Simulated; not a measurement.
**Structures of CrI$_{2}$: which is lowest?**

Plane-wave DFT with scalar-relativistic PAW potentials, cutoff 420 eV, Γ-centred meshes chosen by cell and gap, Gaussian smearing with energies taken to zero width. Every cell was relaxed (cell and atoms) in a run of its own, within the symmetry of its start. Functional: PBE.

Relaxed structures (starts from databases or built by putting these elements on another compound's sites):
A. Pn-3m, 6 atoms in the computed cell, a = 6.205 Å; sites (symmetry × multiplicity) Cr -43m × 2, I .-3m × 4; start: built
B. Cmc2_1, 6 atoms in the computed cell, a = 4.179 Å, b = 7.008 Å, c = 14.814 Å; sites (symmetry × multiplicity) Cr m.. × 4, I m.. × 4 + m.. × 4; start: database

Question: Rank them by energy. Could pressure change the order?

Answer:
| structure | group | E − E(lowest) (meV/atom) | V (Å³/atom) | gap on mesh (eV) |
| --- | --- | --- | --- | --- |
| B | Cmc2_1 | 0.0 | 36.15 | 0.00 |
| A | Pn-3m | 213 | 39.82 | 0.00 |

B is lowest, 213 meV/atom under A. The lowest is also the densest of these, so pressure wouldn't bring one of the others in at first order. Other structures may lie lower than all of these, and vibrations aren't counted.

Spin-orbit coupling is left out, which matters for the bands of heavy elements. Moments started parallel, and an antiferromagnetic order may lie lower. Magnetic cells started from one order each; another order can shift an energy by tens of meV per atom.

Timing: of two timed runs behind this (PBE cell relaxation; inputs of 6 atoms), the shorter needed 3.1 min of wall time and the longer 7.4 min, on 1 to 4 threads of Arm Neoverse V1 or Intel Xeon 6975P-C (Granite Rapids). Launch command of the longer: `dft run input.yaml --threads 4 --pin off --max-ram 10240MiB --backend cpu --events-out ev --progress --plain --runs-dir out`. The hosts were shared, and the program was a development build.
